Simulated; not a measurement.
## MgPd: what changed settings do

All trials start from this input:

```yaml
crystal:
  lattice:
    - [3.15538393, 0.0, 0.0]
    - [0.0, 3.15538393, 0.0]
    - [0.0, 0.0, 3.15538393]
  atoms:
    - { symbol: Mg, position: [0.0, 0.0, 0.0] }
    - { symbol: Pd, position: [0.5, 0.5, 0.5] }
basis:
  ecutwfc: 420
kpoints:
  mp_grid: { grid: [4, 4, 4] }
hamiltonian:
  xc: pbe
scf:
  occupations: { method: gaussian, width: 0.1 }
output:
  forces: true
  stress: true
  eigenvalues: true
```

Command:

```bash
dft run input.yaml --threads 1 --pin off --max-ram 1331MiB --backend cpu --events-out ev --progress --plain --runs-dir out
```

The run converges in 6 SCF iterations on 10 irreducible k-points: pressure 4.48 GPa, no gap.

These settings were drawn at random to show what each does; none of the numbers is a converged property of the crystal. Each trial's input is given as a difference from the reference's; energies are extrapolated to zero smearing where there is one, and pressure is positive in compression.

Question: Trial 1:

```diff
 kpoints:
-  mp_grid: { grid: [4, 4, 4] }
+  mp_grid: { grid: [3, 2, 5] }
 hamiltonian:
-  xc: pbe
+  xc: lda
 scf:
-  occupations: { method: gaussian, width: 0.1 }
+  occupations: { method: cold }
+  mixing: { algorithm: broyden }
+  max_iter: 80
+  convergence: { dr2_threshold: "1e-5 eV" }
```

What happens?

Answer: The run converges in 5 SCF iterations on 12 irreducible k-points: pressure -2.08 GPa, no gap. It warns that the SCF threshold is loose for the forces; that the SCF threshold is loose for the stress; that the mesh lowers the symmetry.

Question: Trial 2:

```diff
 basis:
-  ecutwfc: 420
+  ecutwfc: 500
 hamiltonian:
-  xc: pbe
+  xc: r2scan
```

What happens?

Answer: The run converges in 7 SCF iterations on 10 irreducible k-points: pressure 1.54 GPa, no gap.

Wall times with 2 atoms in the input: PBE single point, 1.2 s; LDA single point, 2.3 s; r2SCAN single point, 7.2 s. They ran on one thread (processor not recorded). The times give a sense of scale, and aren't a controlled comparison. The program was a development build.
